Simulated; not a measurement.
All numbers below come from DFT PBEsol, scalar-relativistic, plane waves, PAW.

Settings: cutoff 420 eV, Γ-centred mesh 12×12×8 on the computed 4-atom cell, Gaussian smearing of 0.01 eV; no spin polarisation.

```xyz
4
Lattice="4.0396 0.0000 0.0000 -2.0198 3.4984 0.0000 0.0000 0.0000 5.2501" Properties=species:S:1:pos:R:3 pbc="T T T"
Ca    0.0000    0.0000    0.1353
Ga    2.0198    1.1661    2.5941
Si    0.0000    2.3322    2.4461
H     2.0198    1.1661    4.6618
```

(1) Is this geometry at equilibrium? Which atom feels the largest force?

(2) Give all forces and the stress.

## Answers

(1) It isn't. Atom 2 (Ga) feels (0.00, 0.00, 0.83) eV/Å, 0.834 eV/Å in size.

(2)
```json
{"atom": "Ca1", "Fx": "0.000", "Fy": "0.000", "Fz": "-0.569"}
{"atom": "Ga2", "Fx": "0.000", "Fy": "0.000", "Fz": "0.834"}
{"atom": "Si3", "Fx": "0.000", "Fy": "0.000", "Fz": "-0.513"}
{"atom": "H4", "Fx": "0.000", "Fy": "0.000", "Fz": "0.248"}
```
Stress (GPa, compression positive):
```
 0.15  0.00  0.00
 0.00  0.15  0.00
 0.00  0.00 -6.15
```

Timing: the PBEsol single point behind this (4 atoms in its input) took 34 s (wall time) on one thread (processor not recorded). Launch command: `dft run input.yaml --threads 1 --pin off --max-ram 1331MiB --backend cpu --events-out ev --progress --plain --runs-dir out`. The program was a development build.
